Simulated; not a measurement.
**All-electron card of Hf2Pd**

```yaml
crystal:
  lattice:
    - [-1.62550, 1.62550, 5.53050]
    - [1.62550, -1.62550, 5.53050]
    - [1.62550, 1.62550, -5.53050]
  atoms:
    - { symbol: Hf, position: [0.33000, 0.33000, 0.00000] }
    - { symbol: Hf, position: [0.67000, 0.67000, 0.00000] }
    - { symbol: Pd, position: [0.00000, 0.00000, 0.00000] }
```

Atom numbers follow the list: Hf1, Hf2, Pd3.

The cell comes from COD entry 1522586, which wasn't checked; take it as a given geometry.

Spin polarisation is left out, and whether a magnetic state lies lower isn't shown here.

No spin–orbit coupling, which matters for the heavy atoms here.

Theory: DFT, PBE, all-electron LAPW, scalar-relativistic.

Settings: a Γ-centred 16×16×16 k mesh, Fermi–Dirac smearing of 0.03 eV, basis error target 1 meV/atom, no spin polarisation.

```yaml
Pressure_at_this_cell: 3.00 GPa
Band_gap: "none: bands cross the Fermi level, a metal"
Stress_xx_yy_zz_compression_positive: 3.48, 3.48, 2.04 GPa
Largest_force: 2.497 eV/Å on Hf2
Density_of_states_at_the_Fermi_level_0.2_eV_bin: 2.09 states/eV per cell
Löwdin_charges_with_0.40_e_of_the_cell_spilling_out_of_the_atomic_basis_so_their_sizes_and_signs_hang_on_that_basis: Hf1 -0.19, Pd3 0.78 e
Volume_per_atom: 19.48 Å³
```

The run behind this (3 atoms in its input) took 4 min (wall time) on one thread (processor not recorded). Command: `dft run input.yaml --threads 1 --pin off --max-ram 3072MiB --backend cpu --events-out ev --progress --plain --runs-dir out`. The program was a development build.
